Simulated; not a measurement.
**Cu4SnP10, one structure, two calculations**

Cell: a computed structure from the Materials Project (it need not be an observed phase), atoms as given.

```
Cu Sn P
1.0
     3.62827    2.09479    5.90987
    -3.62827    2.09479    5.90987
     0.00000   -4.18957    5.90987
Cu Sn P
4 1 10
Direct
  0.00067 0.00067 0.00067
  0.87482 0.37217 0.37217
  0.37217 0.37217 0.87482
  0.37217 0.87482 0.37217
  0.42741 0.42741 0.42741
  0.99536 0.99536 0.50625
  0.99536 0.50625 0.99536
  0.87335 0.87335 0.87335
  0.87404 0.87404 0.38099
  0.98889 0.50459 0.50459
  0.50625 0.99536 0.99536
  0.87404 0.38099 0.87404
  0.38099 0.87404 0.87404
  0.50459 0.98889 0.50459
  0.50459 0.50459 0.98889
```

Atoms are numbered from 1 in the order listed; like atoms form one site, named after its first atom.

First run. Method: Kohn–Sham DFT, PBE, plane waves and PAW, scalar-relativistic, 420 eV cutoff, Γ-centred 6×6×6 k-points, Fermi–Dirac smearing 0.05 eV.

```json
{"site": "Cu1", "atom": "1", "V_zz (10²¹ V/m²)": "-0.66", "η": "0.00"}
{"site": "Cu2", "atom": "2", "V_zz (10²¹ V/m²)": "6.31", "η": "0.27"}
{"site": "Sn", "atom": "5", "V_zz (10²¹ V/m²)": "-10.33", "η": "0.00"}
{"site": "P6", "atom": "6", "V_zz (10²¹ V/m²)": "-8.63", "η": "0.74"}
{"site": "P8", "atom": "8", "V_zz (10²¹ V/m²)": "-7.14", "η": "0.00"}
{"site": "P9", "atom": "9", "V_zz (10²¹ V/m²)": "-7.38", "η": "0.16"}
{"site": "P10", "atom": "10", "V_zz (10²¹ V/m²)": "-6.82", "η": "0.76"}
```

Second run. The same atoms and settings, except that the functional is r2SCAN and the cutoff is 500 eV.

Q: Given the first result, estimate the second.

A: 

```json
{"site": "Cu1", "atom": "1", "V_zz": "-0.71", "η": "0.00", "change of V_zz": "-0.05"}
{"site": "Cu2", "atom": "2", "V_zz": "7.33", "η": "0.25", "change of V_zz": "+1.02"}
{"site": "Sn", "atom": "5", "V_zz": "-11.36", "η": "0.00", "change of V_zz": "-1.03"}
{"site": "P6", "atom": "6", "V_zz": "-9.03", "η": "0.75", "change of V_zz": "-0.40"}
{"site": "P8", "atom": "8", "V_zz": "-7.54", "η": "0.00", "change of V_zz": "-0.40"}
{"site": "P9", "atom": "9", "V_zz": "-7.77", "η": "0.15", "change of V_zz": "-0.39"}
{"site": "P10", "atom": "10", "V_zz": "-7.16", "η": "0.76", "change of V_zz": "-0.34"}
```

The largest change of V_zz is on Sn, from -10.33 to -11.36. In per cent, |V_zz| changes by +8 to +16 on Cu, +10 on Sn, +5 to +6 on P (all sites that start above 0.5). Isomer shifts (Sn against SnO₂, from the density at the nucleus and a line fitted to measured compounds for each functional; the lines scatter by about 0.1 mm/s, so smaller changes between functionals mean little): Sn 2.44 → 2.45 mm/s.

Semilocal functionals underestimate gradients at Cu(I) with two or three neighbours, in Cu₂O by a fifth to nearly a half. Without spin–orbit coupling (the program notes it for Sn) the gradients can shift by some per cent, and by up to a factor of two, as the program warns.
For the first run: With a gap of 0.3 eV under a smearing of 0.05 eV the band edges are partly filled, so small gradients can hang on the smearing and the k-mesh.
For the second run: With these PAW files V_zz is typically within 2 to 3 % of all-electron values, but misses above 10 % occur on Sn. With a gap of 0.6 eV on this mesh, small gradients can still move by 0.1 × 10²¹ V/m² or more as the k-mesh gets denser.

Cost: of two timed runs behind this (inputs of 15 atoms), the shorter took 2.3 min of wall time and the longer 5 min, on one thread of Arm Neoverse V1. Launch command: `dft run input.yaml --threads 1 --pin off --max-ram 2560MiB --backend cpu --events-out ev --progress --plain --runs-dir out`. The hosts were shared, and the program was a development build.
